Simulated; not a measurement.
## LiInS2, a database entry at a rescaled volume

```
Li In S
1.0
     6.53749    0.00000    0.00000
     0.00000    6.95455    0.00000
     0.00000    0.00000    8.12895
Li In S
4 4 8
Direct
  0.57440 0.09120 0.38790
  0.57440 0.59120 0.11210
  0.07440 0.90880 0.61210
  0.07440 0.40880 0.88790
  0.06250 0.41946 0.37442
  0.06250 0.91946 0.12558
  0.56250 0.58054 0.62558
  0.56250 0.08054 0.87442
  0.18820 0.58420 0.12630
  0.18820 0.08420 0.37370
  0.68820 0.41580 0.87370
  0.68820 0.91580 0.62630
  0.68210 0.41980 0.37040
  0.68210 0.91980 0.12960
  0.18210 0.58020 0.62960
  0.18210 0.08020 0.87040
```

Method: r2SCAN, no spin polarisation; PAW, plane waves to 500 eV, 4×4×3 Γ-centred mesh, fermi-dirac occupations (width 0.1 eV), atoms fixed.

(1) What is the formation energy?

(2) Metal or insulator? Give the gap.

(3) Which atom feels the largest force, and which way?

(4) Is the cell too large or too small?

Origin: a database entry at a rescaled volume. Caveats: an odd or shifted mesh can miss the band edges, so this level's true gap may be smaller.

Answers

(1) -1.13 eV an atom against the elements' usual phases (free molecules for gases, crystals otherwise, with no correction for O₂ or N₂), so it is bound against them; other compounds may still compete. Relaxing would lower it.

(2) The gap on the k mesh is 2.71 eV; the mesh may miss the band edges, so the true gap of this level can be smaller.

(3) The largest is on Li1 (and as large on other atoms): 0.28 eV/Å, components (-0.14, -0.11, -0.21). It makes 119° with the line to a nearest neighbour, S13 at 2.40 Å.

(4) The pressure is -0.2 GPa (compression positive), so with the atoms held at these fractions the cell is close to zero pressure.

The run behind this (16 atoms in its input) needed 2.9 min on one thread (processor not recorded). The program was a development build.
